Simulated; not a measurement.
Os: pressure against volume

Os, P6_3/mmc, a = 2.753 Å, c = 4.351 Å. The program: PBE, PAW, 420 eV, Γ-centred 18×18×10 mesh on 2 atoms, Gaussian smearing 0.10 eV; no spin polarisation. Shape and atoms are relaxed at each volume; pressure is positive in compression.

| V (Å³/atom) | P (GPa) |
| --- | --- |
| 13.420 | 28.49 |
| 13.848 | 13.02 |
| 14.276 | 0.00 |
| 14.705 | -10.93 |
| 15.133 | ? |

Task: Take V0 = 14.276 Å³/atom, fit the third-order Birch–Murnaghan form to the other rows, and predict the missing pressure.

Result: With the Eulerian strain f = ½[(V0/V)^(2/3) − 1] and y = P/[3f(1 + 2f)^(5/2)], the form is the line y = B0 + 1.5 B0 (B0′ − 4) f. Rows (f, y): 0.02104, 407.2; 0.01025, 402.5; -0.00977, 391.8. Means f = 0.007173, y = 400.50; Σ(Δf)² = 0.0004888, ΣΔfΔy = 0.2465; the slope is their ratio. y = 396.9 + 504.2 f GPa, so B0 = 396.9 GPa and B0′ = 4 + 2 × (504.2)/(3 × 396.9) = 4.85. At V = 15.133, f = -0.01906, y = 387.29 and P = -20.09 GPa. The run gave -20.09 GPa, the same to the digits shown. The form still works here, 33 % of the fitted range beyond its end.

Spin–orbit coupling is left out, which can shift energies with elements as heavy as these.

Wall times with 2 atoms in the input, where recorded: PBE fixed-volume relaxation (4 runs), 17 to 20 s each on one thread of Intel Xeon Platinum 8488C (Sapphire Rapids); PBE cell relaxation, 19 s on one thread of Arm Neoverse V2. This isn't a like-for-like benchmark. The hosts were shared, so the times are rough. The program was a development build.
